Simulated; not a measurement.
CrAuS2 (R3m); volume scaled by 0.92.

```xyz
4
Lattice="1.6934 0.9777 6.9582 -1.6934 0.9777 6.9582 0.0000 -1.9554 6.9582" Properties=species:S:1:pos:R:3 pbc="T T T"
Cr    0.0000    0.0000    6.9568
S     0.0000    0.0000   19.6285
S     0.0000    0.0000   15.1404
Au    0.0000    0.0000   17.3823
```

The reference geometry is a structure as deposited in COD; nothing is relaxed.

Settings: PBE, 10×10×10 k mesh, Fermi–Dirac smearing of 0.1 eV. PAW means the program on its default frozen-core files. Site moments are integrated in spheres about the atoms. Start moments (μB): Cr1 3.

Iteration by iteration:

| iteration | Harris–Foulkes energy less the last (meV) | density residual (eV) | M (μB) | ∫|m| (μB) |
| --- | --- | --- | --- | --- |
| 1 | -11598.474 | 3.3e+02 | 0.7891 | 1.4241 |
| 2 | -5871.006 | 3.8e+01 | 1.3234 | 1.4983 |
| 3 | -659.272 | 4.1e+00 | 2.7167 | 2.8368 |
| 4 | -235.404 | 2.6e+00 | 2.8171 | 2.9649 |
| 5 | 44.623 | 3.2e-01 | 2.8717 | 3.0101 |
| 6 | 45.146 | 1.8e-01 | 2.8917 | 3.0370 |
| 7 | 25.035 | 8.2e-02 | 2.9128 | 3.0533 |
| 8 | -7.011 | 8.4e-02 | 2.9415 | 3.0854 |
| 9 | -1.685 | 1.3e-02 | 2.9544 | 3.0958 |
| 10 | -0.414 | 3.2e-03 | 2.9513 | 3.0925 |
| 11 | 0.075 | 7.7e-05 | 2.9502 | 3.0911 |
| 12 | 0.001 | 1.0e-05 | 2.9502 | 3.0910 |
| 13 | 0.000 | 4.2e-07 | 2.9501 | 3.0909 |
| 14 | 0.000 | 2.6e-07 | 2.9501 | 3.0909 |
| 15 | 0.000 | 5.1e-09 | 2.9501 | 3.0909 |

Site moments (μB): Cr1 2.47, S2 0.00, S3 0.00, Au4 0.01. Cell moment 2.95 μB.

The runs typed with the search for lower states off end where their start leads. Spin–orbit coupling is left out although heavy atoms are present. None of this fixes the real material's magnetic order: only patterns that fit the cell were computed, without spin fluctuations and on one mesh and smearing, with a functional that can overstate moments.

Time and hardware: a run of the calculation behind this (4 atoms in its input) needed 44 s of wall time on 2 threads of Arm Neoverse V1, with a peak memory of 0.6 GiB. The command was `dft run input.yaml --threads 2 --pin off --max-ram 6144MiB --backend cpu --events-out ev --progress --plain --runs-dir out`. The host was shared, so the time is rough. The program was a development build.
